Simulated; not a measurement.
## Se: stiffness from a series of strains

```yaml
crystal:
  lattice:
    - [4.36620, 0.00000, 0.00000]
    - [-2.18310, 3.78124, 0.00000]
    - [0.00000, 0.00000, 4.95360]
  atoms:
    - { symbol: Se, position: [0.22540, 0.00000, 0.33333] }
    - { symbol: Se, position: [0.00000, 0.22540, 0.66667] }
    - { symbol: Se, position: [0.77460, 0.77460, 0.00000] }
```

Atom numbers follow the list: Se1, Se2, Se3.

The cell is COD entry 9012501, as deposited and not checked against the literature; nothing was relaxed.

Computed with an electronic-structure code, DFT, PBE, all-electron LAPW, scalar-relativistic.

Numerical set-up: a Γ-centred 6×6×5 k mesh, Fermi–Dirac smearing of 0.03 eV, basis error target 1 meV/atom, no spin polarisation.

The strain is applied along the Cartesian axes of the cell as listed (γ is the engineering shear, twice εxy = εyz = εzx). Fractional coordinates are held (clamped ions).

σ is the change of stress from the unstrained cell, whose pressure is 2.77 GPa (positive in compression); in σ tension is positive, so slopes are stress–strain coefficients at that pressure.

Only quantities that a quadratic follows smoothly over the whole series are listed; rougher ones are left out.

```
      γ  σxy (GPa)  σyz (GPa)
-0.0300      -1.21      -1.60
-0.0200      -0.79      -1.05
 0.0000       0.00       0.00
 0.0100       0.36       0.50
 0.0200       0.71       0.98
 0.0300       1.03       1.45
```

(1) Fit the series and read off the stiffness at zero strain.

(2) One run, at γ = -0.0100, is withheld. Predict its row.

Results:

(1) Least-squares fits y = p0 + p1 x + p2 x² to the rows give σxy (GPa): p1 = 37.4, p2 = -98; σyz (GPa): p1 = 50.8, p2 = -83.

(2) The fits give -0.38, -0.52; the run gave -0.38, -0.52.

Cost: 7 timed runs behind this (inputs of 3 atoms) took 44 s to 2.4 min of wall time each (median 2.1 min), on one thread of Intel Xeon Platinum 8488C (Sapphire Rapids), where recorded. Launch command of the longest: `dft run input.yaml --threads 1 --pin off --max-ram 4096MiB --backend cpu --events-out ev --progress --plain --runs-dir out`. Some hosts were shared, and the program was a development build.
